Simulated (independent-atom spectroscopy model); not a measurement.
**Characterising KY2CuS4 on paper**

Ahead of a measurement on KY2CuS4, estimate its photoelectron survey, its core-loss edges, its attenuation of X-rays and its electron mean free paths.

The numbers are computed with independent-atom spectroscopy model (version 2): independent atoms, textbook formulas over atomic cross sections; no chemical shifts or fine structure; level and line energies, yields and scattering factors come from tables.

## 1. The sample

```
formula          : KY2CuS4
density          : 3.77 g/cm³ (from a measured cell)
molar mass       : 408.70 g/mol
atoms per volume : 44.4 per nm³
```

```
element  atoms (%)  mass (%)
      K       12.5       9.6
      Y       25.0      43.5
     Cu       12.5      15.5
      S       50.0      31.4
```

## 2. Photoelectron survey

Model: photoelectron survey: area = atoms x Dirac-Hartree-Slater cross section x dipole angular factor (unpolarised) x TPP-2M path with the stated gap; tabulated elemental binding energies, no chemical shifts, flat transmission; full shells over 14 eV, above 150 eV kinetic energy and 1 percent.

Given to the script:

```json
{
  "elements": ["K", "Y", "Cu", "S"],
  "counts": [1, 2, 1, 4],
  "density": 3.77,
  "photon_energy": 1253.6,
  "source_analyser_angle": 54.7,
  "valence_electrons": 42,
  "tpp_gap_parameter": 0.0
}
```

Units: density in g/cm³, photon_energy in eV, source_analyser_angle in degrees, tpp_gap_parameter in eV.

## 3. EELS edges

Model: core-loss signal of a thin specimen = atoms x partial cross section (first Born, Dirac-Hartree-Slater continuum), each subshell from its own tabulated edge; single scattering, no white lines; K, p, d and f edges from 35 to 3200 eV, the lower partner alone where a pair is split widely.

Given to the script:

```json
{
  "elements": ["K", "Y", "Cu", "S"],
  "counts": [1, 2, 1, 4],
  "density": 3.77,
  "beam_energy": 80,
  "collection_angle": 20,
  "window": 100
}
```

Units: density in g/cm³, beam_energy in keV, collection_angle in mrad, window in eV.

## 4. How far X-rays get

Model: mass attenuation by the mixture rule over the Elam, Ravel and Sieber tables (photoabsorption, coherent and incoherent scattering); narrow-beam half-value layer.

Given to the script:

```json
{
  "elements": ["K", "Y", "Cu", "S"],
  "counts": [1, 2, 1, 4],
  "density": 3.77,
  "photon_energy": [3.36, 3.53, 15, 17.48, 30, 35.0, 50, 59.54, 80, 356]
}
```

Units: density in g/cm³, photon_energy in keV.

## 5. Electron mean free paths

Model: electron mean free paths: inelastic by TPP-2M with the stated gap parameter, elastic and transport from Dirac partial-wave cross sections of free atoms, attenuation length as the inelastic path times 1 - 0.738 albedo.

Given to the script:

```json
{
  "elements": ["K", "Y", "Cu", "S"],
  "counts": [1, 2, 1, 4],
  "density": 3.77,
  "electron_energy": [300.0, 500.0, 700.0, 720.0, 1000.0, 1400.0, 2000.0, 9870.0],
  "valence_electrons": 42,
  "tpp_gap_parameter": 0.0
}
```

Units: density in g/cm³, electron_energy in eV, tpp_gap_parameter in eV.

Before running it: what results should come out? Wanted: strongest photoelectron peak; strongest loss edge; free-electron plasmon energy.

As calculated:

| quantity | value |
| --- | --- |
| strongest photoelectron peak | Y 3p3/2, 298.8 eV |
| strongest loss edge | S L23, 162.5 eV |
| half-value layer at 3.360 and 356.0 keV | 0.00192 and 17.5 mm |
| inelastic path at 1000 eV | 2.18 nm |
| attenuation length there | 1.86 nm |
| free-electron plasmon energy | 17.9 eV |

In the survey the strongest is Y 3p3/2 at 298.8 eV; Y gives 47 % of the summed signal with 25 % of the atoms. Y 3d5/2 follows closely at 99 %. K 2p1/2 and Y 3p3/2 lie only 1.5 eV apart and may overlap. The strongest feature of the loss spectrum is S L23 at 162.5 eV. With 50 % of the atoms, S carries 55 % of the listed signal. Y M45 and S L23 lie only 6.7 eV apart and may overlap, as may others. Compton scattering overtakes photoabsorption between 80.00 and 356.0 keV. μ/ρ rises across an edge between 15 and 17.48 keV. Three attenuation lengths at 1000 eV make 5.6 nm, the depth that gives 95 % of the signal at normal exit. Above that the inelastic path grows about as energy to the power 0.82. With the gap parameter at zero the paths are too short if the compound is an insulator. Independent atoms give no chemical shifts, near-edge structure or detector effects.
